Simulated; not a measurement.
## Mo2N as a strained film

Theory: DFT r2SCAN, scalar-relativistic, plane waves, PAW. Run with 500 eV cutoff, 12×12×4 k-mesh, Gaussian smearing of 0.10 eV, no spin polarisation.

The relaxed crystal:

```xyz
9
Lattice="2.8806 0.0000 0.0000 -1.4403 2.4946 0.0000 0.0000 0.0000 14.9725" Properties=species:S:1:pos:R:3 pbc="T T T"
Mo    0.0000    1.6631   13.6175
Mo    0.0000    0.0000   11.3367
Mo    0.0000    0.0000    3.6358
Mo    1.4403    0.8315    1.3550
Mo    1.4403    0.8315    8.6266
Mo    0.0000    1.6631    6.3459
N     0.0000    0.0000    0.0000
N     1.4403    0.8315    4.9908
N     0.0000    1.6631    9.9817
```

The a-b plane is strained alike in both directions, as on a substrate, while c and the atoms relax within the symmetry that the strain leaves. Stress is positive in compression; energies are free energies at the smearing used, per atom. In a metal the modulus and the response of c depend on the k mesh and the smearing, and in simple metals such as Al they can be off by tens of per cent.

A cell with an odd number of electrons and no spin polarisation is a metal by construction and may be lower with spin.

```
strain (%) c (Å)  σ in plane (GPa)  ΔE (meV/atom)
      -2.0  15.2279             11.90          16.64
      +0.0  14.9725             -0.21           0.00
      +2.0  14.7062             -9.55          15.88
```

**Question.** Get the biaxial modulus twice, from the stresses and from the energies of the innermost pair.

**Answer.** From stress: M = −Δσ/Δε = (11.90 − (-9.55)) / 0.040 = 536 GPa. Two in-plane directions each store σε/2, so the energy density is Mε²: M = (mean ΔE)/(V ε²) = 16.26 meV / (11.955 Å³ × 0.020²) × 0.16022 GPa Å³/meV = 545 GPa. The two agree.

**Question.** How does c respond, and up to what thickness can a film with 1 % or 2 % misfit stay coherent on a thick substrate?

**Answer.** c answers with ε_c = −0.87 ε. In an isotropic solid that ratio is 2ν/(1 − ν), so ν = r/(2 + r) = 0.30. A film of thickness h stores Mε²h per area, 53.6 mJ/m² per nm at 1 %. The Matthews–Blakeslee balance for pure edge misfit dislocations, h = b/(8πf(1 + ν)) × (ln(h/b) + 1), with b taken as the in-plane vector a = 2.88 Å, solved by iteration, gives 2.9 nm at f = 1 % and 1.0 nm at 2 %. This is an isotropic estimate in which the moduli cancel; the real Burgers vector, glide system, anisotropy and slow kinetics can shift it by a factor of a few, mostly upward.

Wall-clock times with 9 atoms in the input, where recorded: r2SCAN single point, 71 s; r2SCAN cell relaxation (2 runs), 4.5 to 4.7 min each. They ran on one thread of AMD EPYC 7R43 (Zen 3). Launch command: `dft run input.yaml --threads 1 --pin off --max-ram 2560MiB --backend cpu --events-out ev --progress --plain --runs-dir out`. The times give a sense of scale, and aren't a controlled comparison. The hosts were shared, so the times are rough. The program was a development build.
